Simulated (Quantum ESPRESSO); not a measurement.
Crystal: ThAs.

```
CELL_PARAMETERS angstrom
0.00000 2.98600 2.98600
2.98600 0.00000 2.98600
2.98600 2.98600 0.00000
ATOMIC_POSITIONS crystal
Th 0.00000 0.00000 0.00000
As 0.50000 0.50000 0.50000
```

| Property | Result |
| --- | --- |
| Program | Quantum ESPRESSO 7.5 |
| Task | single point |
| Functional | PBE |
| Potentials or basis | unnamed-code NC SR PBE actinides with PseudoDojo |
| Cutoff | 1143 eV |
| Density cutoff | 4572 eV |
| k mesh | 8 × 8 × 8 |
| Occupations | fermi-dirac, width 0.05 eV |
| Spin | no spin polarisation |

On this cell: pressure 2.2 GPa; largest force zero by symmetry; band gap on the k mesh none (metal or under the smearing width).

The same run follows on a disturbed copy (atoms moved at random, drawn with an rms of 0.05 Å):

```
Th As
1.0
     0.00000    2.98600    2.98600
     2.98600    0.00000    2.98600
     2.98600    2.98600    0.00000
Th As
1 1
Direct
  0.00884 0.98963 0.01321
  0.49959 0.51753 0.48980
```

Q: What changes?

A: The energy (extrapolated to zero smearing) moves by +25.6 meV/atom; pressure 2.6 GPa; largest force 0.903 eV/Å; band gap on the k mesh none (metal or under the smearing width).

Forces on the atoms (eV/Å):
```
Th   0.105 -0.782  0.439
As  -0.105  0.782 -0.439
```

Stress tensor (GPa, compression positive):
```
 2.20  0.04 -0.02
 0.04  3.12  0.18
-0.02  0.18  2.49
```

Caveats: spin-orbit coupling is left out, which moves the levels of the heavy elements.

Cost: of two timed runs behind this (PBE single point; inputs of 2 atoms), the shorter needed 2.5 min of wall time and the longer 20 min, on 2 threads of Arm Neoverse V1. Launch command of the longer: `OMP_NUM_THREADS=2 pw.x -in pw.in > pw.out`. The hosts were shared with other jobs.
